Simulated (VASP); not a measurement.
Runs of VASP 6.6.1 on AsP. It takes space group R3m (No. 160, trigonal). The conventional cell has a = 3.685 Å, b = 3.685 Å, c = 9.979 Å, α = 90.00°, β = 90.00°, γ = 120.00°. Around P (site symmetry 3m) lie 3 As at 2.45 Å. As (site symmetry 3m) is surrounded by 3 P at 2.45 Å. The cell comes from a database or a generator and needn't be the stable form of this composition.

```csv
task,level,potentials or basis,spin,cell,k mesh,cutoff (eV),smearing,other keys,gap on the mesh (eV),pressure (GPa),largest force (eV/Å)
density of states,rSCAN,"VASP PAW PBE potentials, release 64 (P, As)",off,as given,9 × 9 × 9,520,gaussian 0.1 eV,-,none,-2.0,0.28
single point,PBEsol,"VASP PAW PBE potentials, release 64 (P, As)",off,as given,9 × 9 × 9,500,gaussian 0.02 eV,-,none,-3.5,-
density of states,SCAN+D4,"VASP PAW PBE potentials, release 64 (As, P)","SOC, no magnetisation",as given,7 × 7 × 7,500,tetrahedron,LMAXMIX = 6; MAXMIX = 40,-,-3.7,(a)
single point,PBEsol,"VASP PAW PBE potentials, release 64 (As, P)",off,as given,9 × 9 × 9,500,gaussian 0.02 eV,-,none,-3.5,-
```

Question: Fill in the values left out.

Answer: (a) 0.26.

Caveats: the PAW data sets were made with another functional, which shifts forces and pressure a little.

A k mesh can miss the band edges, and rows without SOC leave out spin-orbit coupling on As.

A gap of «none» marks a metal or a gap under the smearing width.

Run times: 4 timed runs behind this (inputs of 2 atoms) took 28 s to 16 min of wall time each, on one MPI rank of Intel Xeon Platinum 8488C (Sapphire Rapids). Launch command of the longest: `mpirun -np 1 vasp_ncl > vasp.out`. The hosts were shared with other jobs, which can slow a run.
